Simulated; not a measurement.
# EuO (rocksalt): from the first guess to the electronic structure

Aim: bring EuO (rocksalt) to zero pressure, then compute its bands, density of states and charges.

Program: an electronic-structure code. Level of theory: DFT PBEsol, scalar-relativistic, plane waves, PAW. These are calculated values, not measurements.

**What was measured.**

Reference works give the cubic cell edge of EuO as $5.143$ Å [3] and $5.1439$ Å [4], and its Curie temperature as $69.2$ K [3] and $69.3$ K [2]. These Curie temperatures are for undoped EuO; electron doping, by oxygen deficiency or by Gd for example, can raise the ordering temperature. An epitaxial film on Si(001) orders at $69$ K and reaches $7\,\mu_B$ per Eu at $2$ K [6].

In an undoped single crystal, the zero-field $^{153}$Eu NMR central line lies at $138.45$ MHz at $4.2$ K [1]. The quadrupole splitting falls from about $0.75$ MHz at $4.2$ K to about $0.55$ MHz at $41.4$ K [1]. A three-magnon fit to the spin-lattice relaxation, with an exchange enhancement factor of about $8$, gives $(J_1+J_2)/k_B = 0.755 \pm 0.01$ K [1]. This agrees with earlier neutron scattering on single crystals, quoted in the same paper: $J_1/k_B = 0.625 \pm 0.007$ K and $J_2/k_B = 0.125 \pm 0.01$ K [1].

X-ray diffraction on polycrystalline EuO in neon shows a volume collapse of about $0.5\%$ near $35$ GPa without a change of structure, which the authors consider likely to be electronic in origin [10]. The first-order transition to the CsCl structure starts near $44$ GPa on compression, and both phases coexist up to $59$ GPa [10].

The compiled optical gap is $1.115$ eV at room temperature [3]; another reference work gives $1.12$ eV [7]. A calculation for the ferromagnetic ground state should be compared with a smaller gap than the room-temperature one, because magnetic order lowers the spin-up conduction band. The static dielectric constant, quoted from earlier infrared reflectivity on a crystal, is about $24$ [12].

Spin-resolved O K-edge absorption on a polycrystalline film at $20$ K shows spin-up and spin-down peaks at $536.0$ and $536.8$ eV, which seem to merge at $536.4$ eV above the Curie temperature [9]. The paper puts the nearly rigid exchange splitting near the conduction-band bottom at up to $0.6$ eV [9], whereas the peak positions differ by $0.8$ eV. These are energies of core-excited states, not ground-state band energies. In photoemission from Sm-doped films, the Eu$^{2+}$ $4f^7 \rightarrow 4f^6$ peak lies at about $2$ eV binding energy [11].

The remaining film values are doubtful as properties of bulk EuO. A $2$ nm film on hydrogen-passivated Si(001) has a moment of $4.4\,\mu_B$ per Eu$^{2+}$ at $2$ K, which its authors call close to bulk [8], though it is well below $7\,\mu_B$. A nanocrystalline film on Si, judged ferromagnetic by its authors, gives $5.7\,\mu_B$ per Eu at $10$ K in $5$ T, a field too weak to saturate it fully [5]. Ellipsometry on such films gives a refractive index of $2.1$ with negligible absorption, from which the authors conclude that there is no band gap in the near infrared [5]. That conflicts with the compiled gap, which falls within this spectral range.

Sources

[1] "Magnetic properties of pure and Gd doped EuO probed by NMR" (2004, arXiv:cond-mat/0410255)
[2] a printed reference work, on spin filter tunnel barriers and europium chalcogenides
[3] a printed reference work, on magnetic semiconductors: europium chalcogenides structure and properties
[4] a printed reference work, on lattice parameters of rock-salt type crystals
[5] "Highly oriented EuO nanocrystalline films via reduction process - NIR optical response" (2017, arXiv:1706.08291)
[6] "Atomic-Scale Engineering of Abrupt Interface for Direct Spin Contact of Ferromagnetic Semiconductor with Silicon" (2016, doi:10.1038/srep22841)
[7] a printed reference work, on spin filter barriers and multiferroic spintronic materials
[8] "Interface Engineering to Create a Strong Spin Filter Contact to Silicon" (2015, arXiv:1504.05108)
[9] "Exchange Splitting and Charge Carrier Spin Polarization in EuO" (2001, arXiv:cond-mat/0105527)
[10] "Reentrant valence transition in EuO at high pressures: beyond the bond-valence model" (2012, arXiv:1204.3003)
[11] "Valence state of Sm in single crystalline EuO thin films" (2017, arXiv:1701.09171)
[12] "Strain-induced increase of dielectric constant in EuO thin film" (2019, arXiv:1905.11051)

The values used for the comparison:

“Valence state of Sm in single crystalline EuO thin films”, 2017, arxiv:1701.09171 quotes, for a bulk crystal of EuO: lattice constant a 5.1435 Å.

How close the calculation comes is told below.

### 1 Starting point

Symmetry: Fm-3m, No. 225, cubic system. The conventional cell has a = 5.161 Å, b = 5.161 Å, c = 5.161 Å, α = 90.00°, β = 90.00°, γ = 90.00°. Eu (site symmetry m-3m) has 6 O at 2.58 Å as nearest neighbours. O (site symmetry m-3m) has 6 Eu at 2.58 Å as nearest neighbours.

As a file:

```
CELL_PARAMETERS angstrom
0.00000 2.58050 2.58050
2.58050 0.00000 2.58050
2.58050 2.58050 0.00000
ATOMIC_POSITIONS crystal
Eu 0.50000 0.50000 0.50000
O 0.00000 0.00000 0.00000
```

The moments start at Eu 7.00 μB.

### 2 At the starting volume

input.yaml reads:

```yaml
crystal:
  lattice:
    - [0.0, 2.5804963647, 2.5804963647]
    - [2.5804963647, 0.0, 2.5804963647]
    - [2.5804963647, 2.5804963647, 0.0]
  atoms:
    - { symbol: Eu, position: [0.5, 0.5, 0.5], spin: 7.0 }
    - { symbol: O, position: [0.0, 0.0, 0.0] }
basis:
  ecutwfc: 420
  ecutrho_ratio: 4
kpoints:
  mp_grid: { grid: [10, 10, 10] }
hamiltonian:
  xc: pbesol
scf:
  occupations: { method: gaussian, width: 0.05 }
output:
  forces: true
  stress: true
  eigenvalues: true
  populations: true
magnetization:
  spin_polarized: true
```

On the command line:

```
$ dft run input.yaml --threads 4 --pin off --max-ram 4096MiB --backend cpu --events-out ev --progress --plain --runs-dir out
```

Output, cut to the lines that bear on the results:

```text
Warning: RAYON_NUM_THREADS=4 ignored (pool sized by the plan → 4); use --threads N
Eu: projections on atomic orbitals take those of the free atom [Kr 4d10] 4f7 5s2 5p6 5d0 6s2, of charge +0.00 (hamiltonian.pseudopotentials.projection_atoms); the dataset's partial waves leave at most 1.0e-3 of an orbital's norm unspanned inside its sphere
[...]
Pseudopotentials: kind: paw
Pseudopotential: Eu, paw, valence charge 17, recommended cutoff 420 eV (normal), Eu.paw
Pseudopotential: O, paw, valence charge 6, recommended cutoff 420 eV (normal), O.paw
Functional definition: PBEsol
[...]
Crystal: 2 atoms, lattice volume = 34.367 Å³
Basis set: ecut = 420 eV, 645 PW (Γ), exchange–correlation on 50×50×50 points (8 copies of the dense FFT grid, shifted against one another)
Bands: 19, of which v1, the nominal top of the filled ones, is band 12 counted from 1 (11 counted from 0)
Symmetry: 48 space group operations
Space group: Fm-3m (ITA 225), of the structure as read, at distance tolerance 3.3e-5 Å
Magnetic group: BNS 225.116 (UNI 1618), of the structure as read, at distance tolerance 3.3e-5 Å
k-points: 47 of 1000
[...]
Starting moments: Σ|m| = 7 μB on 1 of 2 sites
[...]
SCF iter   1: F=—  HF=-9228.936945 eV  |F-HF|=—  |Δ(HF+E_count)|=         —  Δρ=6.05e-2 (↑5.84e-2 ↓6.05e-2)  dr2=5.00e0  dr2_m=2.23e-1  M=6.803 μB ∫|m|=6.879 μB  β_m=0.30  ethr=3.10e-3  ⟨swp⟩=5.8  Hψ=7349  notcnv=0
[...]
SCF converged after 13 iterations
an eigenvalue changed by more than its tolerance at an iteration that met the thresholds in force, so the SCF went on 1 time: the last check found none over its tolerance
Magnetization: 6.9803 μB (14.9901 up, 8.0099 down)
Absolute magnetization: 7.1827 μB (∫|ρ↑−ρ↓|, with the PAW one-centre terms)
Spin contamination: 0.0151 ħ² per cell (⟨S²⟩ above its minimum at these occupations)
Per-site moments (μB) at R_I (Å): [(6.617493422872793, 1.06445475043875), (-0.08327614445813512, 1.06445475043875)]
Free energy (F): -9228.445851 eV
[...]
E sigma→0 (E₀):  -9228.445154 eV
Entropy (-TS):   -0.001393 eV (-0.697 meV/atom)
Fermi energy:    13.708621 eV
[...]
--- Forces (eV/Å), atoms counted from 1 ---
  atom   1  Eu     0.00000000     0.00000000    -0.00000000
  atom   2  O     -0.00000000    -0.00000000     0.00000000
[...]
--- Stress (GPa, compression-positive) ---
       -9.734836      -0.000000       0.000000
        0.000000      -9.734836       0.000000
        0.000000       0.000000      -9.734836
  P = ⅓ Tr σ = -9.7348 GPa (-97.348 kbar)
--- Band table (eV; the first three rows and the last of 94) ---
  k-point 0 ↑: bands = ["-27.7112", "-6.1108", "-6.1108", "-6.1108", "-4.8551", "9.8998", "9.8998", "9.8998", "13.0674", "13.2141", "13.4760", "13.4760", "13.4760", "13.7679", "13.7679", "13.7679", "15.3258", "15.3258", "15.3258"]
[...]
--- Löwdin populations: 2 sites ---
  site symbol       q [e]    m [muB]
     0     Eu     16.4497     7.0778
     1      O      6.5152    -0.1063
  spilling = 0.001526 (of n_electrons = 23.000000)
```

It took 3.7 s on 4 threads of an Arm CPU, shared host; peak memory 0.39 GiB.

This gives: volume 17.183 Å³/atom, pressure -9.73 GPa, metallic, moments in the atoms' spheres Eu 6.62; O -0.08 μB.

### 3 Next volume: 16.068 Å³/atom

input.yaml reads:

```yaml
crystal:
  lattice:
    - [0.0, 2.5234194132, 2.5234194132]
    - [2.5234194132, 0.0, 2.5234194132]
    - [2.5234194132, 2.5234194132, 0.0]
  atoms:
    - { symbol: Eu, position: [0.5, 0.5, 0.5], spin: 7.28 }
    - { symbol: O, position: [0.0, 0.0, 0.0] }
basis:
  ecutwfc: 420
  ecutrho_ratio: 4
kpoints:
  mp_grid: { grid: [10, 10, 10] }
hamiltonian:
  xc: pbesol
scf:
  occupations: { method: gaussian, width: 0.05 }
output:
  forces: true
  stress: true
  eigenvalues: true
  populations: true
magnetization:
  spin_polarized: true
```

On the command line:

```
$ dft run input.yaml --threads 4 --pin off --max-ram 4096MiB --backend cpu --events-out ev --progress --plain --runs-dir out
```

Output, cut to the lines that bear on the results:

```text
Warning: where an SCF of this run starts from atoms to list the orders of its open shells, Eu (site 0, from 0) starts with 6.32 μB on its 4f shell and 0.68 μB on its 5d shell, in the place of the 7.28 μB that the deck gives it: its open shells can hold no more by Hund's first rule. To [...]
Warning: RAYON_NUM_THREADS=4 ignored (pool sized by the plan → 4); use --threads N
Eu: projections on atomic orbitals take those of the free atom [Kr 4d10] 4f7 5s2 5p6 5d0 6s2, of charge +0.00 (hamiltonian.pseudopotentials.projection_atoms); the dataset's partial waves leave at most 1.0e-3 of an orbital's norm unspanned inside its sphere
[...]
[... 4 set-up lines as earlier in the session ...]
[...]
Crystal: 2 atoms, lattice volume = 32.136 Å³
[...]
Spin contamination: 0.0161 ħ² per cell (⟨S²⟩ above its minimum at these occupations)
Per-site moments (μB) at R_I (Å): [(6.55809052040052, 1.040910507945), (-0.08002040595957638, 1.040910507945)]
Free energy (F): -9228.550200 eV
[...]
E sigma→0 (E₀):  -9228.549389 eV
Entropy (-TS):   -0.001621 eV (-0.811 meV/atom)
Fermi energy:    14.771031 eV
[...]
--- Forces (eV/Å), atoms counted from 1 ---
  atom   1  Eu     0.00000000     0.00000000    -0.00000000
  atom   2  O     -0.00000000    -0.00000000    -0.00000000
[...]
--- Stress (GPa, compression-positive) ---
       -4.799955       0.000000       0.000000
        0.000000      -4.799955       0.000000
       -0.000000       0.000000      -4.799955
  P = ⅓ Tr σ = -4.8000 GPa (-48.000 kbar)
--- Band table (eV; the first three rows and the last of 94) ---
  k-point 0 ↑: bands = ["-26.6232", "-4.9383", "-4.9383", "-4.9383", "-4.0340", "10.7769", "10.7769", "10.7769", "14.0687", "14.5314", "14.5314", "14.5314", "14.6185", "14.8695", "14.8695", "14.8695", "16.3829", "16.3829", "16.3829", "18.7444"]
[...]
--- Löwdin populations: 2 sites ---
  site symbol       q [e]    m [muB]
     0     Eu     16.4933     7.0293
     1      O      6.4750    -0.1036
  spilling = 0.001377 (of n_electrons = 23.000000)
```

Wall time 3.2 s (4 threads of an Arm CPU, shared host); peak memory 0.38 GiB.

In short: volume 16.068 Å³/atom, pressure -4.80 GPa, a metal on this mesh, moments in the atoms' spheres Eu 6.56; O -0.08 μB.

### 4 Stepping to 15.281 Å³/atom

input.yaml reads:

```yaml
crystal:
  lattice:
    - [0.0, 2.4815380514, 2.4815380514]
    - [2.4815380514, 0.0, 2.4815380514]
    - [2.4815380514, 2.4815380514, 0.0]
  atoms:
    - { symbol: Eu, position: [0.5, 0.5, 0.5], spin: 7.21 }
    - { symbol: O, position: [0.0, 0.0, 0.0] }
basis:
  ecutwfc: 420
  ecutrho_ratio: 4
kpoints:
  mp_grid: { grid: [10, 10, 10] }
hamiltonian:
  xc: pbesol
scf:
  occupations: { method: gaussian, width: 0.05 }
output:
  forces: true
  stress: true
  eigenvalues: true
  populations: true
magnetization:
  spin_polarized: true
```

On the command line:

```
$ dft run input.yaml --threads 4 --pin off --max-ram 4096MiB --backend cpu --events-out ev --progress --plain --runs-dir out
```

Output, cut to the lines that bear on the results:

```text
Warning: where an SCF of this run starts from atoms to list the orders of its open shells, Eu (site 0, from 0) starts with 6.32 μB on its 4f shell and 0.68 μB on its 5d shell, in the place of the 7.21 μB that the deck gives it: its open shells can hold no more by Hund's first rule. To [...]
Warning: RAYON_NUM_THREADS=4 ignored (pool sized by the plan → 4); use --threads N
Eu: projections on atomic orbitals take those of the free atom [Kr 4d10] 4f7 5s2 5p6 5d0 6s2, of charge +0.00 (hamiltonian.pseudopotentials.projection_atoms); the dataset's partial waves leave at most 1.0e-3 of an orbital's norm unspanned inside its sphere
[...]
[... 4 set-up lines as earlier in the session ...]
[...]
Crystal: 2 atoms, lattice volume = 30.563 Å³
[...]
Spin contamination: 0.0171 ħ² per cell (⟨S²⟩ above its minimum at these occupations)
Per-site moments (μB) at R_I (Å): [(6.51634802169721, 1.0236344462025), (-0.07818094879480535, 1.0236344462025)]
Free energy (F): -9228.573274 eV
[...]
E sigma→0 (E₀):  -9228.572396 eV
Entropy (-TS):   -0.001755 eV (-0.878 meV/atom)
Fermi energy:    15.631075 eV
[...]
--- Forces (eV/Å), atoms counted from 1 ---
  atom   1  Eu     0.00000000    -0.00000000    -0.00000000
  atom   2  O     -0.00000000     0.00000000    -0.00000000
[...]
--- Stress (GPa, compression-positive) ---
        0.314501      -0.000000       0.000000
        0.000000       0.314501      -0.000000
       -0.000000       0.000000       0.314501
  P = ⅓ Tr σ = 0.3145 GPa (3.145 kbar)
--- Band table (eV; the first three rows and the last of 94) ---
  k-point 0 ↑: bands = ["-25.7692", "-4.0115", "-4.0115", "-4.0115", "-3.3729", "11.4766", "11.4766", "11.4766", "14.8657", "15.3761", "15.3761", "15.3761", "15.7378", "15.7532", "15.7532", "15.7532", "17.2099", "17.2099", "17.2099", "19.6948"]
[...]
--- Löwdin populations: 2 sites ---
  site symbol       q [e]    m [muB]
     0     Eu     16.5262     7.0054
     1      O      6.4444    -0.1026
  spilling = 0.001281 (of n_electrons = 23.000000)
```

Wall time 2.9 s (4 threads of an Arm CPU, shared host); peak memory 0.38 GiB.

Read off: volume 15.281 Å³/atom, pressure 0.31 GPa, a metal on this mesh, moments in the atoms' spheres Eu 6.52; O -0.08 μB.

### 5 Next volume: 15.324 Å³/atom

input.yaml reads:

```yaml
crystal:
  lattice:
    - [0.0, 2.4838393896, 2.4838393896]
    - [2.4838393896, 0.0, 2.4838393896]
    - [2.4838393896, 2.4838393896, 0.0]
  atoms:
    - { symbol: Eu, position: [0.5, 0.5, 0.5], spin: 7.17 }
    - { symbol: O, position: [0.0, 0.0, 0.0] }
basis:
  ecutwfc: 420
  ecutrho_ratio: 4
kpoints:
  mp_grid: { grid: [10, 10, 10] }
hamiltonian:
  xc: pbesol
scf:
  occupations: { method: gaussian, width: 0.05 }
output:
  forces: true
  stress: true
  eigenvalues: true
  populations: true
magnetization:
  spin_polarized: true
```

On the command line:

```
$ dft run input.yaml --threads 4 --pin off --max-ram 4096MiB --backend cpu --events-out ev --progress --plain --runs-dir out
```

Output, cut to the lines that bear on the results:

```text
Warning: where an SCF of this run starts from atoms to list the orders of its open shells, Eu (site 0, from 0) starts with 6.32 μB on its 4f shell and 0.68 μB on its 5d shell, in the place of the 7.17 μB that the deck gives it: its open shells can hold no more by Hund's first rule. To [...]
Warning: RAYON_NUM_THREADS=4 ignored (pool sized by the plan → 4); use --threads N
Eu: projections on atomic orbitals take those of the free atom [Kr 4d10] 4f7 5s2 5p6 5d0 6s2, of charge +0.00 (hamiltonian.pseudopotentials.projection_atoms); the dataset's partial waves leave at most 1.0e-3 of an orbital's norm unspanned inside its sphere
[...]
[... 4 set-up lines as earlier in the session ...]
[...]
Crystal: 2 atoms, lattice volume = 30.648 Å³
[...]
Spin contamination: 0.0171 ħ² per cell (⟨S²⟩ above its minimum at these occupations)
Per-site moments (μB) at R_I (Å): [(6.518714612944872, 1.02458374821), (-0.07828443311476363, 1.02458374821)]
Free energy (F): -9228.573295 eV
[...]
E sigma→0 (E₀):  -9228.572416 eV
Entropy (-TS):   -0.001758 eV (-0.879 meV/atom)
Fermi energy:    15.582389 eV
[...]
--- Forces (eV/Å), atoms counted from 1 ---
  atom   1  Eu     0.00000000     0.00000000    -0.00000000
  atom   2  O     -0.00000000     0.00000000     0.00000000
[...]
--- Stress (GPa, compression-positive) ---
       -0.004182       0.000000      -0.000000
        0.000000      -0.004182       0.000000
       -0.000000      -0.000000      -0.004182
  P = ⅓ Tr σ = -0.0042 GPa (-0.042 kbar)
--- Band table (eV; the first three rows and the last of 94) ---
  k-point 0 ↑: bands = ["-25.8173", "-4.0639", "-4.0639", "-4.0639", "-3.4105", "11.4369", "11.4369", "11.4369", "14.8207", "15.3283", "15.3283", "15.3283", "15.6742", "15.7031", "15.7031", "15.7031", "17.1632", "17.1632", "17.1632", "19.6411"]
[...]
--- Löwdin populations: 2 sites ---
  site symbol       q [e]    m [muB]
     0     Eu     16.5243     7.0067
     1      O      6.4461    -0.1027
  spilling = 0.001286 (of n_electrons = 23.000000)
```

Run time: 2.8 s. Hardware: 4 threads of an Arm CPU, shared host; peak memory 0.38 GiB.

Read off: volume 15.324 Å³/atom, pressure 0.00 GPa, a metal on this mesh, moments in the atoms' spheres Eu 6.52; O -0.08 μB.

### 6 Pressure against volume so far

```
step   level      mesh  relaxed  volume (Å³/atom)  pressure (GPa)
   2  PBEsol  10×10×10  nothing            17.183           -9.73
   3  PBEsol  10×10×10  nothing            16.068           -4.80
   4  PBEsol  10×10×10  nothing            15.281            0.31
   5  PBEsol  10×10×10  nothing            15.324            0.00
```

The cell before and after:

| cell as typed | before | after | change |
| --- | --- | --- | --- |
| a (Å) | 3.649 | 3.513 | -3.7 % |
| b (Å) | 3.649 | 3.513 | -3.7 % |
| c (Å) | 3.649 | 3.513 | -3.7 % |
| volume (Å³/atom) | 17.183 | 15.324 | -10.8 % |
| shortest distance (Å) | 2.580 | 2.484 | -3.7 % |
| space group | Fm-3m | Fm-3m | same |

(Part 1 of 2 ends here.)
